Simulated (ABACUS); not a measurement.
# SnS (Cmcm) in ABACUS: settings compared, part 2 of 2

ABACUS 3.10.1. The steps go on from the part before.

## (7) Equation of state, PBEsol

This step only gathers the single runs of the series.

Results:

```
Equilibrium volume                        : 23.03 Å³/atom (rough: see the caveat)
Bulk modulus at fixed shape and positions : 65 GPa (rough)
```

Energy against volume, from the lowest point:
| volume (Å³/atom) | energy (meV/atom) |
| --- | --- |
| 23.371 | 0.00 |
| 24.366 | 13.12 |
| 25.360 | 39.05 |
| 26.355 | 75.16 |

Caveat: the minimum lies near or beyond the end of the volumes run; the cell was scaled at fixed shape and fractional positions, which overstates the stiffness of a crystal with free parameters, most of all of layers and chains; the potentials were made for another functional, which shifts forces and pressure; the cell was measured hot, at 905 K.

## (8) Band structure, PBE

The input, INPUT:

```
INPUT_PARAMETERS
suffix              SnS
calculation         nscf
basis_type          lcao
pseudo_dir          ./
orbital_dir         ./
symmetry            -1
dft_functional      pbe
ecutwfc             100.0
pseudo_rcut         10
nspin               1
nbands              30
ks_solver           genelpa
smearing_method     fd
smearing_sigma      0.00367493
scf_thr             1e-07
scf_nmax            100
mixing_type         broyden
mixing_beta         0.7
init_chg            file
out_band            1
```

The input, STRU:

```
ATOMIC_SPECIES
Sn 118.7100 Sn.upf
S 32.0600 S.upf

NUMERICAL_ORBITAL
Sn_confined-atom_8au_3s3p3d1f.orb
S_confined-atom_7au_3s3p2d1f.orb

LATTICE_CONSTANT
1.8897261246

LATTICE_VECTORS
2.0740000000 -5.7400000000 0.0000000000
2.0740000000 5.7400000000 0.0000000000
0.0000000000 0.0000000000 4.1770000000

ATOMIC_POSITIONS
Direct

Sn
0.0
2
0.1200000000 0.8800000000 0.7500000000 1 1 1
0.8800000000 0.1200000000 0.2500000000 1 1 1

S
0.0
2
0.3490000000 0.6510000000 0.7500000000 1 1 1
0.6510000000 0.3490000000 0.2500000000 1 1 1
```

The input, KPT:

```
K_POINTS
14
Line
0.00000000 0.00000000 0.00000000 10 // G
0.28263877 0.28263877 0.00000000 10 // X
0.00000000 0.50000000 0.00000000 10 // S
0.00000000 0.50000000 0.50000000 10 // R
0.28263877 0.28263877 0.50000000 10 // A
0.00000000 0.00000000 0.50000000 10 // Z
0.00000000 0.00000000 0.00000000 10 // G
-0.50000000 0.50000000 0.00000000 10 // Y
-0.28263877 0.71736123 0.00000000 10 // X1
-0.28263877 0.71736123 0.50000000 10 // A1
-0.50000000 0.50000000 0.50000000 10 // T
-0.50000000 0.50000000 0.00000000 1 // Y
0.00000000 0.00000000 0.50000000 10 // Z
-0.50000000 0.50000000 0.50000000 1 // T
```

Potentials or basis: PseudoDojo NC SR 0.4.1 PBE standard, TZDP LCAO (the cutoffs set its grid).

Command:

```bash
> OMP_NUM_THREADS=1 mpirun -np 4 abacus > log
```

running log:

```text
ABACUS v3.10.1

               Atomic-orbital Based Ab-initio Computation at UStc

 ------------------------------------------------------------------------------------

 READING GENERAL INFORMATION
                           global_out_dir = OUT.SnS/
                           global_in_card = INPUT
                               pseudo_dir = ./
                              orbital_dir = ./
                                    DSIZE = 4
                                    GSIZE = 1

 READING UNITCELL INFORMATION
                                    ntype = 2
                  lattice constant (Bohr) = 1.88973
              lattice constant (Angstrom) = 1

 READING ATOM TYPE 1
                               atom label = Sn
                      L=0, number of zeta = 3
                      L=1, number of zeta = 3
                      L=2, number of zeta = 3
                      L=3, number of zeta = 1
             number of atom for this type = 2

 READING ATOM TYPE 2
                               atom label = S
                      L=0, number of zeta = 3
                      L=1, number of zeta = 3
                      L=2, number of zeta = 2
                      L=3, number of zeta = 1
             number of atom for this type = 2

                        TOTAL ATOM NUMBER = 4
DIRECT COORDINATES
    atom                   x                   y                   z     mag                  vx                  vy                  vz
taud_Sn1            0.1200000000        0.8800000000        0.7500000000  0.0000        0.0000000000        0.0000000000        0.0000000000
taud_Sn2            0.8800000000        0.1200000000        0.2500000000  0.0000        0.0000000000        0.0000000000        0.0000000000
taud_S1            0.3490000000        0.6510000000        0.7500000000  0.0000        0.0000000000        0.0000000000        0.0000000000
taud_S2            0.6510000000        0.3490000000        0.2500000000  0.0000        0.0000000000        0.0000000000        0.0000000000

                          Volume (Bohr^3) = 671.138
                             Volume (A^3) = 99.4522

 Lattice vectors: (Cartesian coordinate: in unit of a_0)
               +2.074               -5.74                  +0
               +2.074               +5.74                  +0
                   +0                  +0              +4.177
 Reciprocal vectors: (Cartesian coordinate: in unit of 2 pi/a_0)
             +0.24108           -0.087108                  +0
             +0.24108           +0.087108                  -0
                   -0                  -0           +0.239406
 The esolver type has been set to : ksdft_lcao

                PAO radial cut off (Bohr) = 10

 Read in pseudopotential file is Sn.upf
                     pseudopotential type = NC
[... 136 lines left out ...]
 --------------- sum -------------------
        4            761          13503

 SET NONLOCAL PSEUDOPOTENTIAL PROJECTORS
 SET NONLOCAL PSEUDOPOTENTIAL PROJECTORS
 max number of nonlocal projetors among all species is 6

 -------------------------------------------
 NONSELF-CONSISTENT
 -------------------------------------------

 SETUP SEARCHING RADIUS FOR PROGRAM TO SEARCH ADJACENT ATOMS
                  longest orb rcut (Bohr) = 8
   longest nonlocal projector rcut (Bohr) = 2.66
                     search radius (Bohr) = 21.3
              searching radius is (Bohr)) = 21.3
         searching radius unit is (Bohr)) = 1.89
                         PeriodicBoundary = 1
                        Radius(unit:lat0) = 11.3
                                   glayer = [ 4, 4, 4 ]
                             glayer_minus = [ 3, 3, 3 ]

Find the coordinate range of the input atom(unit:lat0).
                                  min_tau = [ -10.4, -38.8, -11.5 ]
                                  max_tau = [ 14.5, 38.8, 15.7 ]
                                BoxNumber = [ 7, 7, 7 ]

 SETUP EXTENDED REAL SPACE GRID FOR GRID INTEGRATION
                          real space grid = [ 75, 75, 54 ]
                 big cell numbers in grid = [ 15, 15, 27 ]
             meshcell numbers in big cell = [ 5, 5, 2 ]
                        extended fft grid = [ 17, 17, 28 ]
                dimension of extened grid = [ 50, 50, 84 ]
                            UnitCellTotal = 125
              Atom number in sub-FFT-grid = 4
    Local orbitals number in sub-FFT-grid = 126
                                ParaV.nnr = 120637
                                 init_chg = file
 try to read charge from file
 Read in the charge density: OUT.SnS//SnS-CHARGE-DENSITY.restart

 LCAO ALGORITHM --------------- ION=   1  ELEC=   1--------------------------------
[... levels at 122 k points of this process ...]

 Density error is 0.00000000000
----------------------------------------------------------
     Energy           Rydberg                 eV
----------------------------------------------------------
 E_KohnSham     -359.4523734727      -4890.6004388533
 E_KS(sigma->0) -359.4523693805      -4890.6003831752
 E_Harris       -359.4523734727      -4890.6004388533
 E_band         -15.3197650110       -208.4360961707
 E_one_elec     -114.5996364730      -1559.2080447617
 E_Hartree      80.7817504741        1099.0921008622
 E_xc           -100.7608505863      -1370.9217033009
 E_Ewald        -224.8736287030      -3059.5626802967
 E_entropy(-TS) -0.0000081845        -0.0001113562
 E_descf        0.0000000000         0.0000000000
 E_exx          0.0000000000         0.0000000000
 E_Fermi        0.6123397422         8.3313096056
----------------------------------------------------------

 charge density convergence is achieved
 final etot is -4890.6004389 eV
 EFERMI = 8.3313096056 eV

 STATE ENERGY(eV) AND OCCUPATIONS    NSPIN == 1
 1/122 kpoint (Cartesian) = 0.0000 0.0000 0.0000 (2850 pws)
       1       -13.3179      0.0163934
       2       -13.3178      0.0163934
       3       -13.3013      0.0163934
       4       -13.2925      0.0163934
       5       -13.2871      0.0163934
       6       -13.2817      0.0163934
[... 182 lines left out ...]
      29        15.8904    3.60578e-68
      30        15.8954    3.26156e-68

[... levels at 116 further k points ...]

 --------------------------------------------
 !FINAL_ETOT_IS -4890.600438853318 eV
 --------------------------------------------

 Output bands in file: OUT.SnS/BANDS_1.dat
```

Results:

| Item | Value |
| --- | --- |
| Band gap along the path | 0.62 eV, indirect (least direct gap 0.68 eV) |

Levels at the corners of the path, in eV from the Fermi level:
```
point  band 16  band 17  band 18  band 19  band 20  band 21  band 22  band 23  band 24  band 25
    Γ    -3.75    -3.32    -2.48    -2.00    -0.85     3.56     3.60     3.76     4.07     4.83
    X    -2.27    -2.10    -2.08    -1.58    -0.32     0.96     0.98     1.66     2.13     2.89
    S    -3.00    -2.25    -2.06    -1.09    -0.49     1.13     1.20     1.23     2.52     2.98
    R    -5.12    -3.98    -3.98    -2.01    -2.01     2.29     2.29     4.17     4.17     6.24
    A    -5.28    -3.37    -3.37    -2.10    -2.10     2.17     2.17     4.41     4.41     5.61
    Z    -3.83    -2.10    -2.10    -0.70    -0.70     0.95     0.95     1.70     1.70     4.93
    Γ    -3.75    -3.32    -2.48    -2.00    -0.85     3.56     3.60     3.76     4.07     4.83
    Y    -3.38    -2.52    -2.26    -1.98    -0.91     0.31     3.06     3.73     4.14     4.47
   X1    -2.27    -2.10    -2.08    -1.58    -0.32     0.96     0.98     1.66     2.13     2.89
   A1    -5.28    -3.37    -3.37    -2.10    -2.10     2.17     2.17     4.41     4.41     5.61
    T    -2.22    -2.04    -2.04    -1.35    -1.35     1.55     1.55     2.24     2.24     2.93
    Y    -3.38    -2.52    -2.26    -1.98    -0.91     0.31     3.06     3.73     4.14     4.47
    Z    -3.83    -2.10    -2.10    -0.70    -0.70     0.95     0.95     1.70     1.70     4.93
    T    -2.22    -2.04    -2.04    -1.35    -1.35     1.55     1.55     2.24     2.24     2.93
```

Caveat: the atomic orbitals were generated for these runs and aren't a published set; the density is read from an earlier self-consistent run, whose mesh may be coarse; spin-orbit coupling is left out, which moves the levels of the heavy elements; the cell was measured hot, at 905 K; the basis of atomic orbitals isn't converged, which shifts pressures, moduli and gaps.
